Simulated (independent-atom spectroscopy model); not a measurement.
# Photoelectron survey of CsICl₂

Material: CsICl₂, density 3.773 g/cm³ (from a DFT-relaxed cell). Simulated survey. Each area is atoms × Dirac-Hartree-Slater cross section × dipole angular factor (unpolarised light) × TPP-2M mean free path, with flat transmission and tabulated elemental binding energies, so there are no chemical shifts. The TPP-2M gap parameter is set to 0, which shortens the paths if the solid is an insulator. Listed are full shells bound by more than 14 eV, with kinetic energy above 150 eV and area above 1 % of the strongest (a doublet is listed only if both partners pass the cuts on binding and kinetic energy, and then whole if its stronger partner passes 1 %); Auger lines and the 2s levels of N, O and F are left out, and shallow levels are bands in real solids.

Conditions: photon energy 1253.6 eV, 60° between source and analyser.

Peaks as binding energy (eV) (assignment, relative intensity): 18.0 (Cl 3s, 2.9), 22.7 (Cs 5s, 1.3), 48.9 (I 4d5/2, 19.1), 50.6 (I 4d3/2, 13.2), 77.5 (Cs 4d5/2, 23.7), 79.8 (Cs 4d3/2, 16.4), 123.0 (I 4p, 22.5), 161.3 (Cs 4p3/2, 16.8), 172.4 (Cs 4p1/2, 8.0), 186.0 (I 4s, 6.2), 200.0 (Cl 2p3/2, 23.3), 202.0 (Cl 2p1/2, 11.9), 232.3 (Cs 4s, 6.7), 270.0 (Cl 2s, 22.2), 619.3 (I 3d5/2, 96.2), 630.8 (I 3d3/2, 65.3), 726.6 (Cs 3d5/2, 100.0), 740.5 (Cs 3d3/2, 67.3), 875.0 (I 3p3/2, 30.5), 931.0 (I 3p1/2, 12.5), 1003.0 (Cs 3p3/2, 24.7), 1071.0 (Cs 3p1/2, 9.1), 1072.0 (I 3s, 6.6).

Task: How do the shares of the listed intensity compare with the atomic fractions?

Result: Cs: 45.2 % of the intensity, 25.0 % of the atoms; I: 44.9 % of the intensity, 25.0 % of the atoms; Cl: 9.9 % of the intensity, 50.0 % of the atoms. Subshell cross sections and mean free paths differ from peak to peak.
